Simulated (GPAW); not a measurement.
# Te2Pd (Merenskyite) (P-3m1) in GPAW: further runs

The runs below take Te2Pd (Merenskyite) through equation of state, band structure, with PBE, BLYP.

Program: GPAW 26.7.0. These are calculated values, not measurements. Logs are shortened: lines on timing, memory, paths and dates and some standing lists are left out, and cuts for length are marked. The log counts tension as positive stress, the text compression.

## 1. Starting point

The structure is trigonal, space group P-3m1 (No. 164). The conventional cell has a = 4.037 Å, b = 4.037 Å, c = 5.126 Å, α = 90.00°, β = 90.00°, γ = 120.00°. Around Te (site symmetry 3m) lie 3 Pd at 2.66 Å. Pd (site symmetry -3m) has 6 Te at 2.66 Å as nearest neighbours.

## 2. Equation of state, PBE

File run.py:

```python
from ase.eos import EquationOfState
from ase.io import Trajectory
from ase.spacegroup import crystal
from ase.units import GPa
from gpaw import GPAW, PW, setup_paths

setup_paths.insert(0, '.')

# Te 2d
# Pd 1a
atoms = crystal(['Te', 'Pd'],
                basis=[[0.6666666667, 0.3333333333, 0.75],
                       [0.0, 0.0, 0.0]],
                spacegroup=164, setting=1,  # P-3m1
                cellpar=[4.0365, 4.0365, 5.1262, 90.0, 90.0, 120.0],
                primitive_cell=True)

traj = Trajectory('eos.traj', 'w')
volumes, energies = [], []
for x in [0.94, 0.96, 0.98, 1.0, 1.02, 1.04, 1.06]:
    a = atoms.copy()
    a.set_cell(atoms.cell * x**(1 / 3), scale_atoms=True)
    calc = GPAW(mode=PW(600),
                xc='PBE',
                kpts={'size': (6, 6, 4), 'gamma': True},
                occupations={'name': 'fermi-dirac', 'width': 0.05},
                nbands=26,
                convergence={'density': 1e-05, 'energy': 1e-05},
                maxiter=150,
                txt=f'eos-{x:.2f}.txt')
    a.calc = calc
    energies.append(a.get_potential_energy(force_consistent=True))
    volumes.append(a.get_volume())
    p = -a.get_stress()[:3].mean() / GPa
    calc.write(f'eos-{x:.2f}.gpw')
    traj.write(a)
    print(f'{x:.2f} {volumes[-1]:10.4f} A^3 {energies[-1]:14.6f} eV {p:9.3f} GPa', flush=True)

v0, e0, B = EquationOfState(volumes, energies, eos='birchmurnaghan').fit()
print(f'V0 = {v0:.4f} A^3, E0 = {e0:.6f} eV, B0 = {B / GPa:.2f} GPa')
```

Potentials or basis: PAW data sets generated in the run's folder for this functional, pw.

The run is started by

```console
gpaw-setup -f PBE Pd Te
OMP_NUM_THREADS=1 python run.py
```

What it wrote:

```text
__  _  _
 | _ |_)|_||  |
 |__||  | ||/\| - 26.7.0

Input parameters:
  mode=PW(ecut=600.0),
  convergence={'density': 1e-05, 'energy': 1e-05},
  kpts=MonkhorstPack(size=(6, 6, 4), gamma=True),
  maxiter=150,
  nbands=26,
  occupations=Occupations(name='fermi-dirac', width=0.05),
  xc=XC(name='PBE')

Diagonalizing LCAO Hamiltonian
Converting LCAO to pw mode

             Te

         Te

       Pd

Atoms  # Å, Bohr magnetons
|   | symbol |         x |        y |        z |    initial magnetic moments |
|---|--------|-----------|----------|----------|-----------------------------|
| 0 |     Te |  1.977050 | 1.141450 | 3.766166 | ( 0.0000,  0.0000,  0.0000) |
| 1 |     Te | -0.000000 | 2.282900 | 1.255389 | ( 0.0000,  0.0000,  0.0000) |
| 2 |     Pd |  0.000000 | 0.000000 | 0.000000 | ( 0.0000,  0.0000,  0.0000) |

Unit cell  # Å
| periodic |         x |        y |        z |  lengths |     angles |
|----------|-----------|----------|----------|----------|------------|
|      yes |  3.954099 | 0.000000 | 0.000000 | 3.954099 |  90.000000 |
|      yes | -1.977050 | 3.424350 | 0.000000 | 3.954099 |  90.000000 |
|      yes |  0.000000 | 0.000000 | 5.021554 | 5.021554 | 120.000000 |

Number of symmetries: 12
Symmetry operations  # r_c * U_cc + t_c -> r_c
|    | kind |            matrix            |
|----|------|------------------------------|
|  0 |  σ   |  1, 1, 0,  0,-1, 0,  0, 0, 1 |
|  1 |  S6  |  1, 1, 0, -1, 0, 0,  0, 0,-1 |
|  2 |  E   |  1, 0, 0,  0, 1, 0,  0, 0, 1 |
|  3 |  C2  |  1, 0, 0, -1,-1, 0,  0, 0,-1 |
|  4 |  C2  |  0, 1, 0,  1, 0, 0,  0, 0,-1 |
|  5 |  C3  |  0, 1, 0, -1,-1, 0,  0, 0, 1 |
|  6 |  S6  |  0,-1, 0,  1, 1, 0,  0, 0,-1 |
|  7 |  σ   |  0,-1, 0, -1, 0, 0,  0, 0, 1 |
|  8 |  σ   | -1, 0, 0,  1, 1, 0,  0, 0, 1 |
|  9 |  i   | -1, 0, 0,  0,-1, 0,  0, 0,-1 |
| 10 |  C3  | -1,-1, 0,  1, 0, 0,  0, 0, 1 |
| 11 |  C2  | -1,-1, 0,  0, 1, 0,  0, 0,-1 |

BZ-sampling:
  Number of BZ points: 144
  Number of IBZ points: 24

  Monkhorst-Pack size: [6, 6, 4]
  Monkhorst-Pack shift: [0.08333333333333333, 0.08333333333333333, 0.125]

K-points  # in reciprocal-cell coordinates
|     |                                coordinates |     weight |
|-----|--------------------------------------------|------------|
|   0 | (  0.00000000,   0.00000000,   0.00000000) | 0.00694444 |
|   1 | (  0.00000000,   0.00000000,   0.25000000) | 0.01388889 |
|   2 | (  0.00000000,   0.00000000,   0.50000000) | 0.00694444 |
|   3 | (  0.16666667,   0.00000000,  -0.25000000) | 0.04166667 |
|   4 | (  0.16666667,   0.00000000,   0.00000000) | 0.04166667 |
|   5 | (  0.16666667,   0.00000000,   0.25000000) | 0.04166667 |
|   6 | (  0.16666667,   0.00000000,   0.50000000) | 0.04166667 |
|   7 | (  0.33333333,  -0.16666667,   0.00000000) | 0.04166667 |
|   8 | (  0.33333333,  -0.16666667,   0.25000000) | 0.08333333 |
|   9 | (  0.33333333,  -0.16666667,   0.50000000) | 0.04166667 |
| ... |                                            |            |
|  23 | (  0.50000000,   0.50000000,   0.50000000) | 0.02083333 |

Plane wave coefficients: 2292
Cutoff: 600.0 eV

Spin-components: 1 (collinear spins)
Bands:           26
Projectors:      16
Spin-degeneracy: 2
Datatype:        complex128

Parallelization:
  kpt:    1
  domain: 1
  band:   1

Density:
  Valence electrons: 28.0
  Components: 1
  Grid points: [24 24 30]
  Charge: 0.0  # |e|

Potential:
  Grid points: [24 24 30]

species:
  Te:
    name:    Tellurium
    Z:       52.0
    valence: 6
    core:    46
    charge:  0.0  # [|e|]
    compensation charges:
      type: gauss
      rc: 0.36  # [Å]
      lmax: 2
    cutoffs:
      filter: 2.09  # [Å]
      core: 3.17  # [Å]
    projectors
    | kind |    occ | energy [eV] | rcut [Å] |
    |------|--------|-------------|----------|
    |   5s |  2.000 |     -15.089 |    1.180 |
    |   5p |  4.000 |      -5.955 |    1.196 |
    |    s |        |      12.123 |    1.180 |
    |    p |        |      21.256 |    1.196 |
    |    d |        |       0.000 |    1.238 |

    Using partial waves for Te as LCAO basis

  Pd:
    name:    Palladium
    Z:       46.0
    valence: 16
    core:    30
    charge:  0.0  # [|e|]
    compensation charges:
      type: gauss
      rc: 0.38  # [Å]
      lmax: 2
    cutoffs:
      filter: 2.38  # [Å]
      core: 2.28  # [Å]
    projectors
    | kind |    occ | energy [eV] | rcut [Å] |
    |------|--------|-------------|----------|
    |   5s |  0.000 |      -3.315 |    1.228 |
    |   4p |  6.000 |     -51.209 |    1.360 |
    |   5p |  0.000 |      -0.314 |    1.360 |
    |   4d | 10.000 |      -4.047 |    1.228 |
    |    s |        |      23.896 |    1.228 |
    |    d |        |      23.165 |    1.228 |

    Using partial waves for Pd as LCAO basis

Reference energy: -506808.861814  # eV

eigensolver:
  PPCG
  Converge bands: occupied
  niter=2

density mixing:
  MSR1-Mixer
  Pratt-step length: 0.05
  Maximum mixing coefficient: 0.75
  Old densities: 10
  SVD Regularization: 0.005
  Good broyden scale: 1.0
  Trust region scale: 1.0
  Backstep threshold: 4.0
  History deletion threshold: 6.0
  Fourier metric: weight=20.0, sigma=0.015

occupation numbers:
  Fermi-Dirac:
    width: 0.0500  # eV

poisson solver:
  ecut: 4800.0  # eV

xc functional:
  name: PBE with 2 nearest neighbor stencil

convergence criteria:
- Maximum integral of absolute [dens]ity change: 1e-05 electrons / valence electron
- Maximum [total energy] change in last 3 cyles: 1e-05 eV / valence electron
- Maximum integral of absolute [eigenst]ate change: 4e-08 eV^2 / valence electron
maximum number of iterations: 150

SCF iterations
|iter     | |      energy | eigst |  dens |
|---------|-|-------------|-------|-------|
|iter:   1| |  -13.985093 | +0.46 |       |
|iter:   2| |  -12.407950 | -1.39 | -0.87 |
|iter:   3| |  -10.986515 | -1.02 | -1.02 |
|iter:   4| |  -10.942366 | -2.52 | -1.48 |
|iter:   5| |  -10.911366 | -2.80 | -1.65 |
|iter:   6| |  -10.909935 | -4.26 | -2.29 |
|iter:   7| |  -10.909904 | -5.06 | -2.90 |
|iter:   8| |  -10.909911c| -6.00 | -3.56 |
|iter:   9| |  -10.909910c| -7.06 | -4.13 |
|iter:  10| |  -10.909910c| -7.95c| -4.73 |
|iter:  11| |  -10.909910c| -8.15c| -5.36c|

Converged in 11 steps
Energy contributions relative to reference atoms: (reference = -506808.861814)

Energy contributions:
  Kinetic:          29.575592
  Coulomb:         -29.938064
  Zero:              0.051764
  External:          0.000000
  Xc:              -10.592990
  Entropy:          -0.012423
  Spinorbit:         0.000000
  ----------------------------
  Free energy:     -10.916121
  Extrapolated:    -10.909910

dipole moment: (-5.903081, -10.224436, -14.993372)  # |e|*Ang

Fermi level: 9.237
Eigenvalues  # (at kpt = [0.000, 0.000, 0.000])
| band index |      eig [eV] | occ [0-2] |
|------------|---------------|-----------|
|          0 |       -42.358 |     2.000 |
|        ... |               |           |
|          5 |         2.383 |     2.000 |
|          6 |         3.220 |     2.000 |
|          7 |         3.220 |     2.000 |
|          8 |         5.115 |     2.000 |
|          9 |         5.115 |     2.000 |
|         10 |         6.539 |     2.000 |
[... 8 lines left out ...]
|         19 |        15.481 |     0.000 |
|         20 |        18.868 |     0.000 |
|        ... |               |           |
|         25 |        20.136 |     0.000 |

No gap
No difference between direct/indirect transitions

Stress tensor  # eV/Ang^3
|         x |         y |         z |
|-----------|-----------|-----------|
| -0.093712 |  0.000000 |  0.000000 |
|  0.000000 | -0.093712 |  0.000000 |
|  0.000000 |  0.000000 | -0.073812 |

# Writing to eos-0.94.gpw (mode='')
```

Wall time 2.2 min (1 thread of INTEL XEON PLATINUM 8581C at 2.10GHz (Emerald Rapids), shared host); peak memory 0.28 GiB.

What came out:

```
Equilibrium volume                        : 25.78 Å³/atom (rough: see the caveat)
Bulk modulus at fixed shape and positions : 79 GPa (rough)
```

Energy against volume, from the lowest point:
| volume (Å³/atom) | energy (meV/atom) |
| --- | --- |
| 22.664 | 118.82 |
| 23.147 | 81.21 |
| 23.629 | 51.80 |
| 24.111 | 29.72 |
| 24.593 | 14.18 |
| 25.075 | 4.48 |
| 25.558 | 0.00 |

Caveat: the minimum lies near or beyond the end of the volumes run; the cell was scaled at fixed shape and fractional positions, which overstates the stiffness of a crystal with free parameters, most of all of layers and chains; the cell's inner coordinates are idealised or old, which leaves forces on the atoms.

## 3. Band structure, PBE

File run.py:

```python
from ase.dft.bandgap import bandgap
from ase.io import read, write
from ase.units import GPa
from gpaw import GPAW, PW, setup_paths

setup_paths.insert(0, '.')

atoms = read('Te2Pd.xyz')

calc = GPAW(mode=PW(600),
            xc='PBE',
            kpts={'size': (6, 6, 4), 'gamma': True},
            occupations={'name': 'fermi-dirac', 'width': 0.05},
            nbands=26,
            convergence={'density': 1e-05, 'energy': 1e-05},
            maxiter=150,
            txt='gpaw.txt')
atoms.calc = calc
energy = atoms.get_potential_energy()
forces = atoms.get_forces()
stress = atoms.get_stress()
calc.write('gs.gpw')
write('result.traj', atoms)
print(f'Energy: {energy:.6f} eV')
print('Forces (eV/A):')
print(forces.round(4))
print('Stress (GPa):', (stress / GPa).round(3))
print('Fermi level:', round(calc.get_fermi_level(), 4), 'eV')
print(f'Gap: {bandgap(calc)[0]:.4f} eV, direct: {bandgap(calc, direct=True)[0]:.4f} eV')

path = atoms.cell.bandpath('GMKGALHA,LM,KH', npoints=80, eps=1e-4)
bs_calc = calc.fixed_density(kpts=path, symmetry='off', nbands=42,
                             convergence={'bands': 'CBM+6.0', 'eigenstates': 1e-6}, txt='bands.txt')
bs = bs_calc.band_structure()
bs.write('bs.json')
print(f'Gap on the path: {bandgap(bs_calc)[0]:.4f} eV')
```

File Te2Pd.xyz:

```xyz
3
Lattice="4.0365000000 0.0000000000 0.0000000000 -2.0182500000 3.4957115424 0.0000000000 0.0000000000 0.0000000000 5.1262000000" Properties=species:S:1:pos:R:3 pbc="T T T"
Te     2.0182500002      1.1652371807      3.8446500000
Te    -0.0000000002      2.3304743617      1.2815500000
Pd     0.0000000000      0.0000000000      0.0000000000
```

Potentials or basis: PAW data sets generated in the run's folder for this functional, pw.

The run is started by

```console
gpaw-setup -f PBE Pd Te
OMP_NUM_THREADS=1 python run.py
```

Run time: 71 s. Hardware: 1 thread of INTEL XEON PLATINUM 8581C at 2.10GHz (Emerald Rapids), shared host; peak memory 0.38 GiB.

Results (log left out):

```
Free energy             : -11.1834 eV
Pressure                : 6.2 GPa
Largest force           : 0.914 eV/Å
Band gap along the path : none (metal or under the smearing width)
```

Forces in eV/Å, atoms in the order of the input:
```
Te   0.000  0.000 -0.914
Te   0.000  0.000  0.914
Pd   0.000  0.000  0.000
```

Stress tensor (GPa, compression positive):
```
6.54 0.00 0.00
0.00 6.54 0.00
0.00 0.00 5.51
```

Levels at the corners of the path, in eV from the Fermi level:
| point | band 10 | band 11 | band 12 | band 13 | band 14 | band 15 | band 16 | band 17 | band 18 | band 19 |
| --- | --- | --- | --- | --- | --- | --- | --- | --- | --- | --- |
| Γ | -3.75 | -2.48 | -0.30 | -0.30 | 0.76 | 0.76 | 1.67 | 2.92 | 5.18 | 6.25 |
| M | -3.58 | -3.47 | -3.35 | -3.07 | -2.57 | 0.06 | 2.29 | 3.66 | 5.82 | 6.19 |
| K | -4.24 | -3.64 | -1.97 | -1.97 | -1.70 | -0.44 | -0.44 | 3.87 | 6.62 | 7.55 |
| Γ | -3.75 | -2.48 | -0.30 | -0.30 | 0.76 | 0.76 | 1.67 | 2.92 | 5.18 | 6.25 |
| A | -3.78 | -1.99 | -0.96 | -0.94 | -0.94 | 1.77 | 1.77 | 4.49 | 5.31 | 5.31 |
| L | -3.60 | -3.47 | -3.13 | -2.39 | -0.45 | 0.32 | 1.18 | 4.70 | 5.10 | 6.93 |
| H | -3.97 | -3.79 | -3.51 | -2.82 | -2.82 | 2.34 | 2.34 | 7.13 | 7.20 | 7.20 |
| A | -3.78 | -1.99 | -0.96 | -0.94 | -0.94 | 1.77 | 1.77 | 4.49 | 5.31 | 5.31 |
| L | -3.60 | -3.47 | -3.13 | -2.39 | -0.45 | 0.32 | 1.18 | 4.70 | 5.10 | 6.93 |
| M | -3.58 | -3.47 | -3.35 | -3.07 | -2.57 | 0.06 | 2.29 | 3.66 | 5.82 | 6.19 |
| K | -4.24 | -3.64 | -1.97 | -1.97 | -1.70 | -0.44 | -0.44 | 3.87 | 6.62 | 7.55 |
| H | -3.97 | -3.79 | -3.51 | -2.82 | -2.82 | 2.34 | 2.34 | 7.13 | 7.20 | 7.20 |

Caveat: spin-orbit coupling is left out, which moves the levels of the heavy elements; the cell's inner coordinates are idealised or old, which leaves forces on the atoms.

## 4. Band structure, BLYP

Changes to run.py since step 3:

```diff
@@ -7,7 +7,7 @@
 
-atoms = read('Te2Pd.xyz')
+atoms = read('POSCAR')
 
 calc = GPAW(mode=PW(600),
-            xc='PBE',
-            kpts={'size': (6, 6, 4), 'gamma': True},
+            xc='BLYP',
+            kpts={'size': (8, 8, 5), 'gamma': True},
             occupations={'name': 'fermi-dirac', 'width': 0.05},
@@ -15,2 +15,3 @@
             convergence={'density': 1e-05, 'energy': 1e-05},
+            eigensolver='davidson',
             maxiter=150,
@@ -30,3 +31,3 @@
 
-path = atoms.cell.bandpath('GMKGALHA,LM,KH', npoints=80, eps=1e-4)
+path = atoms.cell.bandpath('GMKGALHA,LM,KH', npoints=100, eps=1e-4)
 bs_calc = calc.fixed_density(kpts=path, symmetry='off', nbands=42,
```

File POSCAR:

```
Te2Pd
1.0
    4.0365000000      0.0000000000      0.0000000000
   -2.0182500000      3.4957115424      0.0000000000
    0.0000000000      0.0000000000      5.1262000000
Te Pd
2 1
Direct
    0.6666666667      0.3333333333      0.7500000000
    0.3333333333      0.6666666667      0.2500000000
    0.0000000000      0.0000000000      0.0000000000
```

The run is started by

```console
gpaw-setup -f BLYP Pd Te
OMP_NUM_THREADS=1 python run.py
```

Wall time 3.8 min (1 thread of Arm Neoverse V1, shared host); peak memory 0.44 GiB.

Results (log left out):

```yaml
Free_energy: -8.8420 eV
Pressure: 12.4 GPa
Largest_force: 1.195 eV/Å
Band_gap_along_the_path: none (metal or under the smearing width)
```

Forces in eV/Å, atoms in the order of the input:
```
Te   0.000  0.000 -1.195
Te   0.000  0.000  1.195
Pd   0.000  0.000  0.000
```

Stress tensor (GPa, compression positive):
```
12.88  0.00  0.00
 0.00 12.88  0.00
 0.00  0.00 11.49
```

Levels at the corners of the path, in eV from the Fermi level:
```csv
point,band 11,band 12,band 13,band 14,band 15,band 16,band 17,band 18
Γ,-2.45,-0.26,-0.26,0.79,0.79,1.67,3.25,5.32
M,-3.44,-3.24,-2.96,-2.54,0.13,2.29,3.93,6.08
K,-3.59,-1.89,-1.89,-1.63,-0.36,-0.36,4.05,6.84
Γ,-2.45,-0.26,-0.26,0.79,0.79,1.67,3.25,5.32
A,-1.94,-0.93,-0.92,-0.92,1.79,1.79,4.77,5.53
L,-3.44,-3.09,-2.28,-0.38,0.37,1.20,4.99,5.22
H,-3.65,-3.47,-2.77,-2.77,2.34,2.34,7.15,7.44
A,-1.94,-0.93,-0.92,-0.92,1.79,1.79,4.77,5.53
L,-3.44,-3.09,-2.28,-0.38,0.37,1.20,4.99,5.22
M,-3.44,-3.24,-2.96,-2.54,0.13,2.29,3.93,6.08
K,-3.59,-1.89,-1.89,-1.63,-0.36,-0.36,4.05,6.84
H,-3.65,-3.47,-2.77,-2.77,2.34,2.34,7.15,7.44
```

Caveat: spin-orbit coupling is left out, which moves the levels of the heavy elements; the cell's inner coordinates are idealised or old, which leaves forces on the atoms.

## 5. Summary

```tsv
task	level	k mesh	band path	band points	eigensolver	pressure (GPa)	largest force (eV/Å)
equation of state	PBE	6 × 6 × 4	-	-	-	-	-
band structure	PBE	6 × 6 × 4	GMKGALHA,LM,KH	80	-	6.2	0.91
band structure	BLYP	8 × 8 × 5	GMKGALHA,LM,KH	100	davidson	12.4	1.20
```

Alike in all rows: potentials or basis PAW data sets generated in the run's folder for this functional, pw; no spin polarisation; cell as given; cutoff (eV) 600; smearing fermi-dirac 0.05 eV.

Caveats: the cell's inner coordinates are idealised or old, which leaves forces on the atoms; spin-orbit coupling is left out, which moves the levels of the heavy elements (some runs); the minimum lies near or beyond the end of the volumes run (some runs); the cell was scaled at fixed shape and fractional positions, which overstates the stiffness of a crystal with free parameters, most of all of layers and chains (some runs).

Total energies depend on the potentials used, so only differences within one code and one set of settings carry meaning.
